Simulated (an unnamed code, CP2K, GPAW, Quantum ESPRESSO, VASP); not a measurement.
## WC: 6 runs at one level of theory

```xyz
2
Lattice="2.9065 0.0000 0.0000 -1.4532 2.5171 0.0000 0.0000 0.0000 2.8366" Properties=species:S:1:pos:R:3 pbc="T T T"
W     0.0000    0.0000    0.0000
C     1.4533    0.8390    1.4183
```

Alike in all runs: task band structure; functional PBE; k mesh 10 × 10 × 9; occupations fermi-dirac, width 0.05 eV; no spin polarisation; no spin-orbit coupling. Pressure is positive in compression and, in plane waves, holds the error of the finite cutoff.

```tsv
program and potentials	plane-wave cutoff (eV)	notes	pressure (GPa)
VASP, PBE PAW files C_s, W_sv, 400 eV	400	-	6.61
Quantum ESPRESSO, PseudoDojo 0.4.1 SR PBE standard	1116	-	5.72
VASP, PBE PAW files C, W_sv, release 54, 520 eV	520	-	6.72
GPAW, GPAW PAW data sets (gpaw-data 1.2.1)	800	-	5.37
unnamed code, all-electron LAPW, scalar-relativistic	-	-	5.70
CP2K, POTENTIAL_UZH W GTH-PBE-q14, C GTH-PBE-q4; TZVP-MOLOPT-PBE-GTH basis	-	atomic basis	2.69
```

The pressure spans 2.69 (CP2K, POTENTIAL_UZH W GTH-PBE-q14, C GTH-PBE-q4; TZVP-MOLOPT-PBE-GTH basis) to 6.72 GPa (VASP, PBE PAW files C, W_sv, release 54, 520 eV), with all-electron results at 5.70. Rows in atomic bases carry the error of their basis and grid, which can be large.

The functional is the same throughout but for its coding, so the spread measures potentials, basis and numerics; runs on potential files found faulty are left out.

All six runs put the cell under compression, so PBE would expand it. As the cell is essentially the measured one, this fits the functional's usual slight overestimate of lattice constants in compounds of the heavier transition metals. The pressures look large for so small a misfit because WC is exceptionally stiff: strong covalent W 5d–C 2p bonding, with the bonding states filled and the Fermi level near a pseudogap, turns a small strain into several GPa. For the same reason, the differences between codes probably correspond to only minor changes in equilibrium volume.

Quantum ESPRESSO at 5.72 GPa practically matches the all-electron 5.70, and GPAW lies somewhat below. The two VASP runs agree closely with each other but sit higher, which may reflect the tungsten data set they share. Their agreement doesn't establish convergence, since carbon potential and cutoff change together. Nor does a single pressure show how the expansion would divide between the a and c axes of this hexagonal crystal.

Wall time with 2 atoms in the input: PBE band structure in the unnamed code, 56 s on one thread. Time covers all that its run computed. The hosts were shared, and the unnamed code was a development build. Quantum ESPRESSO was version 7.5.
